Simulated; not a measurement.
Input and command of a calculation (plane waves; scalar-relativistic PAW potentials unless the input names others):

```yaml
crystal:
  lattice:
    - [0.0, -2.7693791918, -2.7693791918]
    - [0.0, 2.7693791918, -2.7693791918]
    - [5.5387583836, 0.0, 0.0]
  atoms:
    - { symbol: Hg, position: [0.0023147316, 0.0119587857, 0.0073597449] }
    - { symbol: Hg, position: [0.5325326903, 0.5025720272, 0.4933089715] }
    - { symbol: F, position: [-0.0083663127, 0.5154483006, 0.7628578416] }
    - { symbol: F, position: [0.4955741874, -0.0027993469, 0.2540990198] }
    - { symbol: F, position: [1.0024893546, 0.4749876069, 0.2375113751] }
    - { symbol: F, position: [0.4754553488, -0.0021673735, 0.7448630471] }
basis:
  ecutwfc: 420
  xc_grid: 1
kpoints:
  mp_grid: { grid: [6, 6, 6] }
hamiltonian:
  xc: pbesol
scf:
  occupations: { method: gaussian, width: 0.05 }
output:
  forces: true
  eigenvalues: true
  stress: true
```

```bash
dft run input.yaml --threads 1 --pin off --max-ram 2560MiB --backend cpu --events-out ev --progress --plain --runs-dir out
```

Abridged log:
```
Basis set: ecut = 420 eV, 1675 PW (Γ)
Bands: 41, of which v1, the nominal top of the filled ones, is band 34 counted from 1 (33 counted from 0)
Symmetry: 1 space group operations
k-points: 112 of 216 (time reversal used)
SCF iter   1: F=—  HF=-30534.962854 eV  |F-HF|=—  |Δ(HF+E_count)|=         —  Δρ=1.63e-2  dr2=1.49e-1  ethr=1.77e-3  ⟨swp⟩=5.6  Hψ=16314  notcnv=0  defer=50
SCF iter   2: F=—  HF=-30534.923810 eV  |F-HF|=—  |Δ(HF+E_count)|=   3.90e-2  Δρ=2.98e-3  dr2=3.53e-3  ethr=2.19e-4  ⟨swp⟩=2.3  Hψ=8798  notcnv=0  defer=306
SCF iter   3: F=—  HF=-30534.923371 eV  |F-HF|=—  |Δ(HF+E_count)|=   4.40e-4  Δρ=1.19e-3  dr2=8.70e-4  ethr=5.20e-6  ⟨swp⟩=2.8  Hψ=6981  notcnv=0  defer=194
automatic band count: iteration 3 solves 40 bands in place of 41: the levels show a gap, and the empty bands left out lie too high to hold charge; the band table lists the bands solved (type scf.n_extra_bands for more)
SCF iter   4: F=—  HF=-30534.923382 eV  |F-HF|=—  |Δ(HF+E_count)|=   1.11e-5  Δρ=3.44e-4  dr2=9.16e-5  ethr=1.28e-6  ⟨swp⟩=2.3  Hψ=6818  notcnv=0  defer=194
SCF iter   5: F=—  HF=-30534.923405 eV  |F-HF|=—  |Δ(HF+E_count)|=   2.32e-5  Δρ=2.13e-4  dr2=2.91e-5  ethr=1.35e-7  ⟨swp⟩=2.0  Hψ=7153  notcnv=0  defer=194
SCF iter   6: F=—  HF=-30534.923408 eV  |F-HF|=—  |Δ(HF+E_count)|=   2.94e-6  Δρ=5.22e-5  dr2=3.04e-6  ethr=4.28e-8  ⟨swp⟩=2.0  Hψ=6960  notcnv=0  defer=194
SCF iter   7: F=—  HF=-30534.923416 eV  |F-HF|=—  |Δ(HF+E_count)|=   7.62e-6  Δρ=4.68e-5  dr2=1.35e-6  ethr=4.48e-9  ⟨swp⟩=2.0  Hψ=7044  notcnv=0  defer=194
SCF iter   8: F=-30534.923416 eV  HF=-30534.923416 eV  |F-HF|=2.90e-7  |Δ(HF+E_count)|=   4.01e-7  Δρ=1.10e-5  dr2=8.64e-8  ethr=1.47e-10  ⟨swp⟩=7.2  Hψ=20685  notcnv=0
SCF 1 converged in 8 iterations: F = -30534.923416 eV  dr2 = 8.64e-8
SCF converged after 8 iterations
Free energy (F): -30534.923416 eV
Harris-Foulkes:  -30534.923416 eV  (|F-HF|=2.90e-7)
Internal energy: -30534.923416 eV  (E = F + TS)
E sigma→0 (E₀):  -30534.923416 eV
Fermi energy:    7.359753 eV
--- Forces (eV/Å), atoms counted from 1 ---
  atom   1  Hg    -0.66304155    -0.23249951     0.48845033
  atom   2  Hg     0.49175554     0.27571674     0.36488443
  atom   3  F     -0.28566746     0.01055232    -0.04066459
  atom   4  F      0.05413810    -0.20898777    -0.05223607
  atom   5  F      0.48222984     0.23196574    -0.47074708
  atom   6  F     -0.07944706    -0.07681769    -0.29001249
--- Stress (GPa, compression-positive) ---
        1.228759       0.288246      -0.037554
        0.288247       1.070143       0.089485
       -0.037554       0.089485       0.833183
  P = ⅓ Tr σ = 1.0440 GPa (10.440 kbar)
```

Apart from outputs and empty bands, the input differs from a reference run on usual settings in basis.xc_grid: not typed → 1. The reference, at the same geometry (not necessarily relaxed), gave pressure 1.04 GPa, largest force 0.856 eV/Å, gap on the mesh 0.67 eV. This run converged in 8 SCF iterations (reference: 8) with an energy at zero smearing 0.01 meV/atom below the reference's, pressure 1.04 GPa, largest force 0.856 eV/Å, gap on the mesh 0.67 eV.

Time: 33 s on 1 thread of Arm Neoverse V2, with other jobs on the host, peak memory 0.48 GiB.